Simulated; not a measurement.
Crystal: TiSe2.

```
CELL_PARAMETERS angstrom
3.53600 0.00000 0.00000
-1.76800 3.06227 0.00000
0.00000 0.00000 6.00400
ATOMIC_POSITIONS crystal
Se 0.66667 0.33333 0.74480
Se 0.33333 0.66667 0.25520
Ti 0.00000 0.00000 0.00000
```

Base run:

```yaml
Program: an electronic-structure code
Functional: PBEsol0
Potentials_or_basis: built-in PAW
Cutoff: "420 eV (not typed: the program's choice for these potentials)"
k_mesh: 5 × 5 × 3
Occupations: fermi-dirac, width 0.05 eV
Spin: no spin polarisation
```

Its results: band gap on the k mesh 0.52 eV, indirect (least direct gap 1.07 eV); pressure -2.0 GPa; largest force 0.486 eV/Å.

Q: After a change of settings the same cell gave: band gap on the k mesh 0.58 eV, indirect (least direct gap 1.12 eV); pressure 0.6 GPa; largest force 0.361 eV/Å. Which change was it?
A. functional from PBEsol0 to PBE0
B. functional from PBEsol0 to PBE; k mesh from 5 × 5 × 3 to 9 × 9 × 5
C. functional from PBEsol0 to HSEsol

A: A.

Caveats: the k mesh misses the band edges, so the gap on the mesh is wider than the one along the path; the PAW data sets come from PBE, with cores solved anew for the run's functional, which leaves a small shift of forces and pressure; the thresholds are loose for stress; this functional lacks dispersion, which binds the layers, so the pressure and a relaxed spacing across them are unreliable (some runs).

Wall times with 3 atoms in the input: PBE band structure, 20 s; PBE0 band structure, 10 min; HSEsol band structure, 12 min; PBEsol0 band structure, 14 min. They ran on 2 threads of Intel Xeon at 2.5 GHz (Skylake/Cascade Lake). The times give a sense of scale, and aren't a controlled comparison. The hosts were shared, so the times are rough. The program was a development build.
